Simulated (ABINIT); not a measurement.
Runs of ABINIT 10.8.3 (patched build) on CuO (Tenorite). It takes space group C2/c (No. 15, monoclinic). Conventional cell: a = 4.684 Å, b = 3.423 Å, c = 5.129 Å, α = 90.00°, β = 99.54°, γ = 90.00°. Cu (site symmetry -1) is surrounded by 4 O at 1.95 to 1.96 Å. Around O (site symmetry 2) lie 4 Cu at 1.95 to 1.96 Å. 

```tsv
task	level	potentials or basis	k mesh	cutoff (eV)	fine-grid cutoff	mesh quality	gap on the mesh (eV)	pressure (GPa)	V0 of scaled cells (Å³/atom)	B0 (GPa)	largest force (eV/Å)
single point	PBE	SPMS NC PBE v1.0	8 × 8 × 4	1088	-	not flagged	none	(b)	-	-	0.28
single point	PBE	JTH PAW PBE v2.0	6 × 6 × 3	626	1224.51 eV	coarse	none	-	-	-	0.25
equation of state	PBE	JTH PAW PBE v2.0	10 × 10 × 5	707	1306.15 eV	not flagged	-	-	10.49	(a)	-
single point	PBE	SG15 NC PBE v1.2	8 × 8 × 4	1143	-	not flagged	none	5.8	-	-	0.26
single point	LDA	JTH PAW LDA v2.0	8 × 8 × 4	626	1224.51 eV	not flagged	none	-	-	-	0.47
single point	PBEsol	JTH PAW PBE v2.0	10 × 10 × 5	707	1306.15 eV	not flagged	none	-2.5	-	-	0.34
single point	PBE	JTH PAW PBE v2.0	10 × 10 × 5	707	1306.15 eV	not flagged	none	5.5	-	-	0.25
equation of state	PBEsol	JTH PAW PBE v2.0	10 × 10 × 5	707	1306.15 eV	not flagged	-	-	10.02	(c)	-
single point	LDA	JTH PAW LDA v2.0	4 × 4 × 2	626	1224.51 eV	coarse	none	-	-	-	0.47
single point	PBEsol	JTH PAW PBE v2.0	6 × 6 × 3	626	1224.51 eV	coarse	none	-	-	-	0.34
single point	PBE	PseudoDojo NC SR PBE v0.5 stringent	8 × 8 × 4	1415	-	not flagged	none	5.6	-	-	0.28
single point	LDA	JTH PAW LDA v2.0	6 × 6 × 3	626	1224.51 eV	coarse	none	-	-	-	0.46
```

Alike in all rows: no spin polarisation; cell as given; smearing fermi-dirac 0.05 eV.

Problem. Fill in the values left out.

Solution. (a) 163; (b) 6.0; (c) 187.

Caveats: some runs use coarse meshes; the run has no spin polarisation; semilocal functionals often make such compounds metallic where correlation or magnetic order opens a gap, which also shifts bond lengths (some runs); the PAW data sets were made with another functional, which shifts forces and pressure a little (some runs); pressures at fixed basis lie under the slope of the energies (some runs); the cell was scaled at fixed shape and fractional positions, which overstates the stiffness of a crystal with free parameters, most of all of layers and chains (some runs).

A k mesh can miss the band edges.

A gap of «none» marks a metal or a gap under the smearing width.

Not every run made on this cell is shown here.

Wall times with 4 atoms in the input: LDA single point (3 runs), 26 s to 2.6 min each on one thread; PBEsol single point (2 runs), 91 s to 5.5 min each on one thread; PBE single point (5 runs), 68 s to 8.8 min each on one thread; PBE equation of state, 9.1 min on 4 MPI ranks; PBEsol equation of state, 15 min on 4 MPI ranks. They ran on various Arm Neoverse and Intel Xeon processors. Launch command of the longest: `mpirun --bind-to none -np 4 abinit run.abi > log 2>&1`. Each time covers all that its run computed. The hosts were shared, so the times are rough.
